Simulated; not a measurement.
All numbers below come from DFT PBE, scalar-relativistic, plane waves, PAW. All cells share a 420 eV cutoff and Γ-centred k meshes spaced at most about 0.3 Å⁻¹ (about 0.25 or finer for metals, 2π included). No spin polarisation.

Temperature and zero-point effects are left out.

Compare these two cells of Ta₃Ge, each relaxed at this level.

A.

```yaml
crystal:
  lattice:
    - [10.31282, 0.00000, 0.00000]
    - [0.00000, 10.31282, 0.00000]
    - [0.00000, 0.00000, 5.26875]
  atoms:
    - { symbol: Ta, position: [0.64953, 0.51742, 0.72035] }
    - { symbol: Ta, position: [0.98258, 0.14952, 0.22035] }
    - { symbol: Ta, position: [0.41479, 0.09880, 0.53251] }
    - { symbol: Ta, position: [0.90120, 0.41479, 0.46749] }
    - { symbol: Ta, position: [0.81191, 0.71242, 0.48563] }
    - { symbol: Ta, position: [0.21242, 0.68809, 0.98564] }
    - { symbol: Ta, position: [0.85047, 0.98258, 0.77965] }
    - { symbol: Ta, position: [0.71242, 0.18809, 0.51436] }
    - { symbol: Ta, position: [0.59880, 0.08521, 0.03251] }
    - { symbol: Ta, position: [0.14952, 0.01742, 0.77965] }
    - { symbol: Ta, position: [0.35047, 0.48258, 0.72035] }
    - { symbol: Ta, position: [0.78758, 0.31191, 0.98564] }
    - { symbol: Ta, position: [0.48258, 0.64953, 0.27965] }
    - { symbol: Ta, position: [0.08521, 0.40120, 0.96749] }
    - { symbol: Ta, position: [0.31191, 0.21242, 0.01436] }
    - { symbol: Ta, position: [0.51742, 0.35047, 0.27965] }
    - { symbol: Ta, position: [0.01742, 0.85047, 0.22035] }
    - { symbol: Ta, position: [0.40120, 0.91478, 0.03251] }
    - { symbol: Ta, position: [0.68809, 0.78758, 0.01436] }
    - { symbol: Ta, position: [0.91478, 0.59880, 0.96749] }
    - { symbol: Ta, position: [0.09880, 0.58522, 0.46749] }
    - { symbol: Ta, position: [0.28758, 0.81191, 0.51436] }
    - { symbol: Ta, position: [0.18809, 0.28758, 0.48563] }
    - { symbol: Ta, position: [0.58522, 0.90120, 0.53251] }
    - { symbol: Ge, position: [0.79631, 0.97158, 0.28315] }
    - { symbol: Ge, position: [0.52842, 0.29631, 0.78315] }
    - { symbol: Ge, position: [0.02842, 0.79631, 0.71685] }
    - { symbol: Ge, position: [0.47158, 0.70369, 0.78315] }
    - { symbol: Ge, position: [0.97158, 0.20369, 0.71685] }
    - { symbol: Ge, position: [0.29631, 0.47158, 0.21685] }
    - { symbol: Ge, position: [0.20369, 0.02842, 0.28315] }
    - { symbol: Ge, position: [0.70369, 0.52842, 0.21685] }
```

B.

```yaml
crystal:
  lattice:
    - [3.42210, 0.00000, 0.00000]
    - [0.00000, 3.42210, 0.00000]
    - [0.00000, 0.00000, 5.95289]
  atoms:
    - { symbol: Ta, position: [0.00000, 0.00000, 0.00000] }
    - { symbol: Ta, position: [0.50000, 0.50000, 0.26064] }
    - { symbol: Ta, position: [0.50000, 0.50000, 0.73936] }
    - { symbol: Ge, position: [0.00000, 0.00000, 0.50000] }
```

Task: Which is lower in energy, and by how much?

Result: A is lower, by 104 meV/atom. A has space group P4_2/n (No. 86), 17.5 Å³/atom and no gap on its mesh; B has space group P4/mmm (No. 123), 17.4 Å³/atom and no gap. Counting Ta atoms around Ge (those within 1.25 times the shortest such distance or 1.15 times the sum of covalent radii), A has Ge 9 and B has Ge 10. Origin: A, reached from a Materials Project cell; B, invented. Shaken at random and relaxed again, B came back.

These runs have no spin–orbit coupling, which can matter for Ta. Cells without such a test can be saddle points.
